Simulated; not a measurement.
Runs of the program on V. The typed cell holds 1 atom: a = 2.764 Å, b = 2.587 Å, c = 2.694 Å, α = 57.81°, β = 58.52°, γ = 63.76°. This isn't the form of V at room conditions, which is bcc.

| spin | fixed moment (μB) | pressure (GPa) | moment (μB) |
| --- | --- | --- | --- |
| collinear, ferromagnetic start | 3.0 | 42.6 | 3.00 |
| collinear, ferromagnetic start | 1.5 | (a) | 1.50 |
| collinear, program default start | 0.0 | 3.2 | 0.00 |
| collinear, ferromagnetic start | 2.5 | 30.4 | 2.50 |
| collinear, ferromagnetic start | 0.5 | 4.3 | 0.50 |
| collinear, ferromagnetic start | 1.0 | 7.7 | 1.00 |
| collinear, ferromagnetic start | 2.0 | (b) | 2.00 |
| collinear, ferromagnetic start | 4.0 | 70.0 | 4.00 |

Alike in all rows: task single point; level PBE; potentials or basis built-in PAW; cell sheared at random, sigma 0.06, atoms nudged by 0.01 Å; k mesh 10 × 10 × 10; cutoff (eV) 420; smearing fermi-dirac 0.05 eV.

Problem. Estimate the missing entries.

Solution. (a) 12.7; (b) 20.4.

Caveats: the total moment is fixed, so each spin has its own Fermi level; the thresholds are loose for stress; the pressure on the cell as given is tens of GPa (some runs).

Run times: 8 timed runs behind this (PBE single point) took 3.2 to 10 s of wall time each (median 8.5 s), on 2 threads of Arm Neoverse V1. Launch command: `dft run input.yaml --threads 2 --pin off --max-ram 5632MiB --backend cpu --events-out ev --progress --plain --runs-dir out`. The hosts were shared with other jobs. The program was a development build.
